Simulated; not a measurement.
Runs of the program on CsH. Symmetry: Pm-3m, No. 221, cubic system. The conventional cell has a = 3.818 Å, b = 3.818 Å, c = 3.818 Å, α = 90.00°, β = 90.00°, γ = 90.00°. Cs (site symmetry m-3m) is surrounded by 8 H at 3.31 Å. H (site symmetry m-3m) has 8 Cs at 3.31 Å as nearest neighbours. The cell comes from a database or a generator and needn't be the stable form of this composition.

```tsv
task	level	potentials or basis	spin	cell	k mesh	cutoff (eV)	smearing	broadening	driver	gap on the mesh (eV)	pressure (GPa)
optical spectrum	BLYP	built-in PAW earlier set	off	as given	7 × 7 × 7	800	methfessel-paxton 0.05 eV	0.05 eV	-	3.24	-
single point	LDA	PseudoDojo LDA	off	atoms moved at random, drawn with an rms of 0.1 Å	5 × 5 × 5	1007	fermi-dirac 0.01 eV	-	calculator	3.06	-1.9
optical spectrum	BLYP	built-in PAW earlier set	off	as given	7 × 7 × 7	800	methfessel-paxton 0.05 eV	0.05 eV	chain	3.24	-
projected density of states	r2SCAN+D3(BJ)	PseudoDojo PBEsol	SOC, no magnetisation	as given	7 × 7 × 7	980	fermi-dirac 0.1 eV	-	chain	(a)	-0.7
```

Question: Fill in the values left out.

Answer: (a) 3.50.

Caveats: odd divisions of the mesh miss points on the zone boundary, where band edges often lie, so the gap on the mesh can be too wide; spin-orbit coupling is left out, which moves the levels of the heavy elements (some runs); spectra need much finer meshes, so this one isn't converged (some runs); independent-particle spectra lack excitons (some runs); the potentials were made for another functional, which shifts forces and pressure (some runs); the PAW data sets come from PBE, with cores solved anew for the run's functional, which leaves a small shift of forces and pressure (some runs); the meta-GGA runs on potentials made for a GGA (some runs).

A k mesh can miss the band edges, and rows without SOC leave out spin-orbit coupling on Cs.

Timing: 4 timed runs behind this (inputs of 2 atoms) needed 2.4 to 11 s of wall time each, on 2 threads of AMD EPYC 9B45 (Zen 5). Among them: LDA single point, 2.4 s. The hosts were shared with other jobs. The program was a development build.
